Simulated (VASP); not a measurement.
# Ti3InC (Pm-3m) in VASP: notebook, part 2 of 2

VASP 6.6.1. Earlier steps stand in the parts before.

**4. Single point, PBE**

File INCAR:

```
ALGO     = Normal         # electronic algorithm
EDIFF    = 1E-7           # SCF threshold, eV
ENCUT    = 520            # plane-wave cutoff, eV
GGA      = PE             # functional
ISIF     = 2              # what is computed and relaxed
ISMEAR   = -1             # smearing method
LASPH    = T              # aspherical terms in the spheres
LCHARG   = T              # write CHGCAR
LELF     = T              # ELF
LREAL    = F              # projectors in reciprocal space
LVHAR    = T            
LWAVE    = F              # write WAVECAR
NBANDS   = 34             # bands
NELM     = 100            # most SCF steps
PREC     = Accurate       # precision mode
SIGMA    = 0.1            # smearing width, eV
```

File KPOINTS:

```
k-points
0
Gamma
  6 6 6
```

File POSCAR:

```
Ti3InC
1.0
    4.2355610000      0.0000000000      0.0000000000
    0.0000000000      4.2355610000      0.0000000000
    0.0000000000      0.0000000000      4.2355610000
Ti In C
3 1 1
Direct
    0.5000000000      0.5000000000      0.0000000000
    0.5000000000      0.0000000000      0.5000000000
    0.0000000000      0.5000000000      0.5000000000
    0.0000000000      0.0000000000      0.0000000000
    0.5000000000      0.5000000000      0.5000000000
```

Potentials or basis: VASP PAW PBE potentials, release 64 (Ti_sv, In_d, C).

Command:

```console
$ cat potpaw_PBE.64/Ti_sv/POTCAR potpaw_PBE.64/In_d/POTCAR potpaw_PBE.64/C/POTCAR > POTCAR
$ mpirun -np 1 vasp_std > vasp.out
```

OUTCAR:

```text
EDIFF = 1E-7
   ENCUT = 520
   GGA = PE
   ISIF = 2
   ISMEAR = -1
   LASPH = T
   LREAL = F
   NELM = 100
   PREC = Accurate

 ion  position               nearest neighbor table
   1  0.500  0.500  0.000-   5 2.12   5 2.12   4 2.99   4 2.99   4 2.99   4 2.99
   2  0.500  0.000  0.500-   5 2.12   5 2.12   4 2.99   4 2.99   4 2.99   4 2.99
   3  0.000  0.500  0.500-   5 2.12   5 2.12   4 2.99   4 2.99   4 2.99   4 2.99
   4  0.000  0.000  0.000-   1 2.99   2 2.99   3 2.99   2 2.99   3 2.99   1 2.99   3 2.99   3 2.99
                             1 2.99   2 2.99   2 2.99   1 2.99
   5  0.500  0.500  0.500-   1 2.12   2 2.12   3 2.12   1 2.12   2 2.12   3 2.12

  LATTYP: Found a simple cubic cell.
 ALAT       =     4.2355610000

  Lattice vectors:

 A1 = (   4.2355610000,   0.0000000000,   0.0000000000)
 A2 = (   0.0000000000,   4.2355610000,   0.0000000000)
 A3 = (   0.0000000000,   0.0000000000,   4.2355610000)

Analysis of symmetry for initial positions (statically):
=====================================================================
 Subroutine PRICEL returns:
[... 174 lines left out ...]

 val. band max:        9.3193801675   @ k =   0.5000   0.3333   0.1667
 cond. band min:       9.3399284925   @ k =   0.3333   0.3333   0.3333
 fundamental gap:      0.0205483250
 Fermi energy:         9.3223924667

 k-point     1 :       0.0000    0.0000    0.0000
  band No.  band energies     occupation
      1     -47.7158      2.00000
      2     -47.6246      2.00000
      3     -47.6246      2.00000
      4     -24.1295      2.00000
      5     -24.1295      2.00000
      6     -24.1295      2.00000
[... 729 lines left out ...]
     33      11.1170      0.00000
     34      12.2317      0.00000

------------------------ aborting loop because EDIFF is reached ----------------------------------------

  FORCE on cell =-STRESS in cart. coord.  units (eV):
  Direction    XX          YY          ZZ          XY          YZ          ZX
  --------------------------------------------------------------------------------------
  -------------------------------------------------------------------------------------
  Total        0.6363008      0.6363008      0.6363008      0.0000000      0.0000000     -0.0000000
  in kB       13.4165312     13.4165312     13.4165312      0.0000000      0.0000000     -0.0000000
  external PRESSURE =      13.4165312 kB  Pullay stress =       0.0000000 kB

 VOLUME and BASIS-vectors are now :
 -----------------------------------------------------------------------------
  energy-cutoff  :      520.00
  volume of cell :       75.99
      direct lattice vectors                 reciprocal lattice vectors
     4.235561000  0.000000000  0.000000000     0.236096234  0.000000000  0.000000000
     0.000000000  4.235561000  0.000000000     0.000000000  0.236096234  0.000000000
     0.000000000  0.000000000  4.235561000     0.000000000  0.000000000  0.236096234

 POSITION                                       TOTAL-FORCE (eV/Angst)
 -----------------------------------------------------------------------------------
      2.11778      2.11778      0.00000         0.000000      0.000000      0.000000
      2.11778      0.00000      2.11778         0.000000      0.000000      0.000000
      0.00000      2.11778      2.11778         0.000000      0.000000      0.000000
      0.00000      0.00000      0.00000         0.000000      0.000000      0.000000
      2.11778      2.11778      2.11778         0.000000      0.000000      0.000000
 -----------------------------------------------------------------------------------
    total drift:                                0.000000     -0.000000     -0.000000

  FREE ENERGIE OF THE ION-ELECTRON SYSTEM (eV)
  ---------------------------------------------------
  free  energy   TOTEN  =       -38.1195452925 eV

  energy  without entropy=      -38.0017092811  energy(sigma->0) =      -38.06062729
```

OSZICAR:

```text
N       E                     dE             d eps       ncg     rms          rms(c)
DAV:   1     0.658524505466E+03    0.65852E+03   -0.26225E+04  1360   0.201E+03
DAV:   2     0.433078209052E+02   -0.61522E+03   -0.60356E+03  1370   0.572E+02
DAV:   3    -0.382892188281E+02   -0.81597E+02   -0.80198E+02  2054   0.192E+02
DAV:   4    -0.470896401319E+02   -0.88004E+01   -0.87377E+01  2192   0.549E+01
DAV:   5    -0.476415996921E+02   -0.55196E+00   -0.55142E+00  1966   0.115E+01    0.229E+01
DAV:   6    -0.381979595886E+02    0.94436E+01   -0.67989E+01  1906   0.506E+01    0.648E+00
DAV:   7    -0.381430590842E+02    0.54901E-01   -0.53520E+00  1920   0.136E+01    0.399E+00
DAV:   8    -0.381232918803E+02    0.19767E-01   -0.47943E-01  1978   0.357E+00    0.180E+00
DAV:   9    -0.381211612308E+02    0.21306E-02   -0.13982E-01  2034   0.186E+00    0.718E-01
DAV:  10    -0.381190700418E+02    0.20912E-02   -0.42552E-02  1948   0.122E+00    0.177E-01
DAV:  11    -0.381195723676E+02   -0.50233E-03   -0.18139E-03  1934   0.299E-01    0.646E-02
DAV:  12    -0.381195575143E+02    0.14853E-04   -0.15504E-04  2018   0.891E-02    0.259E-02
DAV:  13    -0.381195474175E+02    0.10097E-04   -0.25128E-05  2120   0.284E-02    0.867E-03
DAV:  14    -0.381195453846E+02    0.20329E-05   -0.60939E-06  1940   0.147E-02    0.344E-03
DAV:  15    -0.381195452925E+02    0.92169E-07   -0.54121E-07  1420   0.486E-03
   1 F= -.38119545E+02 E0= -.38060627E+02  d E =-.117836E+00
```

Run time: 40 s. Hardware: 1 thread of Intel Xeon Platinum 8488C (Sapphire Rapids), shared host; peak memory 0.2 GiB.

What came out:

| Quantity | Value |
| --- | --- |
| Free energy | -38.1195 eV |
| Pressure | 1.3 GPa |
| Band gap on the k mesh | none (metal or under the smearing width) |

Levels at points of the mesh, in eV from the Fermi level:
```csv
k point,band 23,band 24,band 25,band 26,band 27,band 28,band 29,band 30,band 31,band 32
"(0.00, 0.00, 0.00)",-1.45,-1.45,-1.32,-1.32,-1.32,1.40,1.40,1.40,2.01,2.01
"(0.50, 0.00, 0.00)",-2.56,-1.57,-1.57,-1.05,-0.32,0.49,0.90,1.33,1.33,1.54
"(0.50, 0.50, 0.00)",-2.34,-2.34,-1.62,0.20,0.20,0.31,0.31,1.16,1.21,1.80
"(0.50, 0.50, 0.50)",-1.69,-1.69,-1.69,0.31,0.31,0.31,0.35,0.35,0.35,1.79
```

**5. Overview**

| smearing | gap on the mesh (eV) | pressure (GPa) |
| --- | --- | --- |
| fermi-dirac 0.2 eV | none | 1.9 |
| fermi-dirac 0.3 eV | none | 2.9 |
| fermi-dirac 0.1 eV | none | 1.3 |

Alike in all rows: task single point; level PBE; potentials or basis VASP PAW PBE potentials, release 64 (Ti_sv, In_d, C); no spin polarisation; cell as given; k mesh 6 × 6 × 6; cutoff (eV) 520.

Every run on the cell as given and a fine mesh finds a metal.

Total energies depend on the potentials used, so only differences within one code and one set of settings carry meaning.
